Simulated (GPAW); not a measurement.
# TiPt3 (Pm-3m) in GPAW: settings compared, part 3 of 3

GPAW 26.7.0. Earlier steps stand in the parts before.

**6. Relaxation of cell and atoms, PBEsol+D4**

Contents of run.py:

```python
from ase import Atoms
from ase.calculators.mixing import SumCalculator
from ase.filters import FrechetCellFilter
from ase.io import write
from ase.optimize import BFGS
from dftd4.ase import DFTD4
from gpaw import GPAW, PW, setup_paths

setup_paths.insert(0, '.')

atoms = Atoms(['Pt', 'Pt', 'Pt', 'Ti'],
              cell=[[3.897, 0.0, 0.0],
                    [0.0, 3.897, 0.0],
                    [0.0, 0.0, 3.897]],
              scaled_positions=[[0.5, 0.5, 0.0],
                                [0.5, 0.0, 0.5],
                                [0.0, 0.5, 0.5],
                                [0.0, 0.0, 0.0]],
              pbc=True)

calc = GPAW(mode=PW(600),
            xc='PBEsol',
            kpts={'size': (7, 7, 7), 'gamma': True},
            occupations={'name': 'fermi-dirac', 'width': 0.05},
            nbands=52,
            convergence={'density': 1e-05, 'forces': 0.0001},
            maxiter=150,
            txt='gpaw.txt')
atoms.calc = SumCalculator([calc, DFTD4(method='pbesol')])
opt = BFGS(FrechetCellFilter(atoms), trajectory='relax.traj', logfile='-')
done = opt.run(fmax=0.02, steps=60)
calc.write('gs.gpw')
write('result.traj', atoms)
print('Converged:', done)
print('Cell:', atoms.cell.cellpar().round(4))
print('Volume:', round(atoms.get_volume(), 4))
print(atoms.get_scaled_positions().round(5))
```

Potentials or basis: PAW data sets generated in the run's folder for this functional, pw.

Launch:

```bash
$ gpaw-setup -f PBEsol Pt Ti
$ OMP_NUM_THREADS=1 python run.py
```

gpaw.txt:

```text
__  _  _
 | _ |_)|_||  |
 |__||  | ||/\| - 26.7.0

Input parameters:
  mode=PW(ecut=600.0),
  convergence={'density': 1e-05, 'forces': 0.0001},
  kpts=MonkhorstPack(size=(7, 7, 7), gamma=True),
  maxiter=150,
  nbands=52,
  occupations=Occupations(name='fermi-dirac', width=0.05),
  xc=XC(name='PBEsol')

Diagonalizing LCAO Hamiltonian
Converting LCAO to pw mode
   .---------.
  /|         |
 * |         |
 |Pt         |
 | |         |
 | .--Pt-----.
 |/    Pt   /
 Ti--------*

Atoms  # Å, Bohr magnetons
|   | symbol |        x |        y |        z |    initial magnetic moments |
|---|--------|----------|----------|----------|-----------------------------|
| 0 |     Pt | 1.948500 | 1.948500 | 0.000000 | ( 0.0000,  0.0000,  0.0000) |
| 1 |     Pt | 1.948500 | 0.000000 | 1.948500 | ( 0.0000,  0.0000,  0.0000) |
| 2 |     Pt | 0.000000 | 1.948500 | 1.948500 | ( 0.0000,  0.0000,  0.0000) |
| 3 |     Ti | 0.000000 | 0.000000 | 0.000000 | ( 0.0000,  0.0000,  0.0000) |

Unit cell  # Å
| periodic |        x |        y |        z |  lengths |    angles |
|----------|----------|----------|----------|----------|-----------|
|      yes | 3.897000 | 0.000000 | 0.000000 | 3.897000 | 90.000000 |
|      yes | 0.000000 | 3.897000 | 0.000000 | 3.897000 | 90.000000 |
|      yes | 0.000000 | 0.000000 | 3.897000 | 3.897000 | 90.000000 |

Number of symmetries: 48
Symmetry operations  # r_c * U_cc + t_c -> r_c
|    | kind |            matrix            |
|----|------|------------------------------|
|  0 |  E   |  1, 0, 0,  0, 1, 0,  0, 0, 1 |
|  1 |  σ   |  1, 0, 0,  0, 1, 0,  0, 0,-1 |
|  2 |  σ   |  1, 0, 0,  0, 0, 1,  0, 1, 0 |
|  3 |  C4  |  1, 0, 0,  0, 0, 1,  0,-1, 0 |
|  4 |  C4  |  1, 0, 0,  0, 0,-1,  0, 1, 0 |
|  5 |  σ   |  1, 0, 0,  0, 0,-1,  0,-1, 0 |
|  6 |  σ   |  1, 0, 0,  0,-1, 0,  0, 0, 1 |
|  7 |  C2  |  1, 0, 0,  0,-1, 0,  0, 0,-1 |
|  8 |  σ   |  0, 1, 0,  1, 0, 0,  0, 0, 1 |
[... 236 lines left out ...]
Stress tensor  # eV/Ang^3
|         x |         y |         z |
|-----------|-----------|-----------|
| -0.002415 |  0.000000 |  0.000000 |
|  0.000000 | -0.002415 |  0.000000 |
|  0.000000 |  0.000000 | -0.002415 |

Forces  # eV/Ang
|        x |        y |        z |
[... 20 lines left out ...]

Unit cell  # Å
| periodic |        x |        y |        z |  lengths |    angles |
|----------|----------|----------|----------|----------|-----------|
|      yes | 3.892754 | 0.000000 | 0.000000 | 3.892754 | 90.000000 |
|      yes | 0.000000 | 3.892754 | 0.000000 | 3.892754 | 90.000000 |
|      yes | 0.000000 | 0.000000 | 3.892754 | 3.892754 | 90.000000 |

Number of symmetries: 48
Symmetry operations  # r_c * U_cc + t_c -> r_c
|    | kind |            matrix            |
|----|------|------------------------------|
|  0 |  E   |  1, 0, 0,  0, 1, 0,  0, 0, 1 |
|  1 |  σ   |  1, 0, 0,  0, 1, 0,  0, 0,-1 |
|  2 |  σ   |  1, 0, 0,  0, 0, 1,  0, 1, 0 |
|  3 |  C4  |  1, 0, 0,  0, 0, 1,  0,-1, 0 |
|  4 |  C4  |  1, 0, 0,  0, 0,-1,  0, 1, 0 |
|  5 |  σ   |  1, 0, 0,  0, 0,-1,  0,-1, 0 |
|  6 |  σ   |  1, 0, 0,  0,-1, 0,  0, 0, 1 |
|  7 |  C2  |  1, 0, 0,  0,-1, 0,  0, 0,-1 |
|  8 |  σ   |  0, 1, 0,  1, 0, 0,  0, 0, 1 |
[... 233 lines left out ...]
Stress tensor  # eV/Ang^3
|         x |         y |         z |
|-----------|-----------|-----------|
| -0.007871 | -0.000000 |  0.000000 |
| -0.000000 | -0.007871 |  0.000000 |
|  0.000000 |  0.000000 | -0.007871 |

Forces  # eV/Ang
|        x |        y |       z |
|----------|----------|---------|
| -0.00000 | -0.00000 | 0.00000 |  # Pt   0
| -0.00000 |  0.00000 | 0.00000 |  # Pt   1
|  0.00000 |  0.00000 | 0.00000 |  # Pt   2
|  0.00000 | -0.00000 | 0.00000 |  # Ti   3

Interpolating wave functions to new cell

         Pt
            Pt
              Pt
       Ti

Atoms  # Å, Bohr magnetons
|   | symbol |         x |         y |         z |    initial magnetic moments |
|---|--------|-----------|-----------|-----------|-----------------------------|
| 0 |     Pt |  1.940348 |  1.940348 | -0.000000 | ( 0.0000,  0.0000,  0.0000) |
| 1 |     Pt |  1.940348 | -0.000000 |  1.940348 | ( 0.0000,  0.0000,  0.0000) |
| 2 |     Pt | -0.000000 |  1.940348 |  1.940348 | ( 0.0000,  0.0000,  0.0000) |
| 3 |     Ti | -0.000000 | -0.000000 | -0.000000 | ( 0.0000,  0.0000,  0.0000) |

Unit cell  # Å
| periodic |        x |         y |         z |  lengths |    angles |
|----------|----------|-----------|-----------|----------|-----------|
|      yes | 3.880696 |  0.000000 |  0.000000 | 3.880696 | 90.000000 |
|      yes | 0.000000 |  3.880696 | -0.000000 | 3.880696 | 90.000000 |
|      yes | 0.000000 | -0.000000 |  3.880696 | 3.880696 | 90.000000 |

Number of symmetries: 48
Symmetry operations  # r_c * U_cc + t_c -> r_c
|    | kind |            matrix            |
|----|------|------------------------------|
|  0 |  E   |  1, 0, 0,  0, 1, 0,  0, 0, 1 |
|  1 |  σ   |  1, 0, 0,  0, 1, 0,  0, 0,-1 |
|  2 |  σ   |  1, 0, 0,  0, 0, 1,  0, 1, 0 |
|  3 |  C4  |  1, 0, 0,  0, 0, 1,  0,-1, 0 |
|  4 |  C4  |  1, 0, 0,  0, 0,-1,  0, 1, 0 |
|  5 |  σ   |  1, 0, 0,  0, 0,-1,  0,-1, 0 |
|  6 |  σ   |  1, 0, 0,  0,-1, 0,  0, 0, 1 |
|  7 |  C2  |  1, 0, 0,  0,-1, 0,  0, 0,-1 |
|  8 |  σ   |  0, 1, 0,  1, 0, 0,  0, 0, 1 |
[... 234 lines left out ...]
Stress tensor  # eV/Ang^3
|         x |         y |         z |
|-----------|-----------|-----------|
| -0.023905 | -0.000000 |  0.000000 |
| -0.000000 | -0.023905 | -0.000000 |
|  0.000000 | -0.000000 | -0.023905 |

Forces  # eV/Ang
|        x |        y |        z |
|----------|----------|----------|
| -0.00000 | -0.00000 |  0.00000 |  # Pt   0
| -0.00000 | -0.00000 | -0.00000 |  # Pt   1
| -0.00000 |  0.00000 | -0.00000 |  # Pt   2
|  0.00000 |  0.00000 |  0.00000 |  # Ti   3

# Writing to gs.gpw (mode='')
```

It took 2.3 min on 1 thread of AMD EPYC 7R43 (Zen 3), shared host; peak memory 0.28 GiB.

Results:

* Free energy: -34.0273 eV
* Relaxed volume: 14.61 Å³/atom
* Relaxed cell: a = 3.881 Å, b = 3.881 Å, c = 3.881 Å, α = 90.00°, β = 90.00°, γ = 90.00°
* Space group after relaxing (to 0.05 Å): Pm-3m (No. 221)
* Energy gained by relaxing: 1.5 meV/atom
* Ionic steps: 3
* Pressure after relaxing: 0.1 GPa
* Band gap on the k mesh: none (metal or under the smearing width)
* Dispersion energy per atom: -0.374 eV

Step by step:
```csv
step,energy change (eV),largest force (eV/Å),pressure (GPa),volume (Å³)
1,0.0000,0.0000,-3.31,59.18
2,-0.0032,0.0000,-2.45,58.99
3,-0.0062,0.0000,0.05,58.44
```

Final structure:
```
Pt Ti
1.0
     3.88070    0.00000    0.00000
     0.00000    3.88070    0.00000
     0.00000    0.00000    3.88070
Pt Ti
3 1
Direct
  0.50000 0.50000 0.00000
  0.50000 0.00000 0.50000
  0.00000 0.50000 0.50000
  0.00000 0.00000 0.00000
```

Caveat: the real-space grid changes only in steps as the cell moves; pairwise dispersion overbinds metals, which lowers pressure and volume. Spin-orbit coupling is left out, which matters for the levels of Pt.

**7. Overview**

| level | gap on the mesh (eV) | pressure (GPa) | relaxed volume (Å³/atom) |
| --- | --- | --- | --- |
| PBEsol | none | 0.0 | 14.82 |
| PBEsol+D3 | none | 0.0 | 14.38 |
| PBEsol+D3(BJ) | none | 0.0 | 14.37 |
| PBEsol+D3(BJ)+ATM | none | 0.1 | 14.50 |
| PBEsol+D4 | none | 0.1 | 14.61 |

Alike in all rows: task relaxation of cell and atoms; potentials or basis PAW data sets generated in the run's folder for this functional, pw; no spin polarisation; cell relaxed; k mesh 7 × 7 × 7; cutoff (eV) 600; smearing fermi-dirac 0.05 eV.

Caveats: the real-space grid changes only in steps as the cell moves; pairwise dispersion overbinds metals, which lowers pressure and volume (some runs).

Total energies depend on the potentials used, so only differences within one code and one set of settings carry meaning.
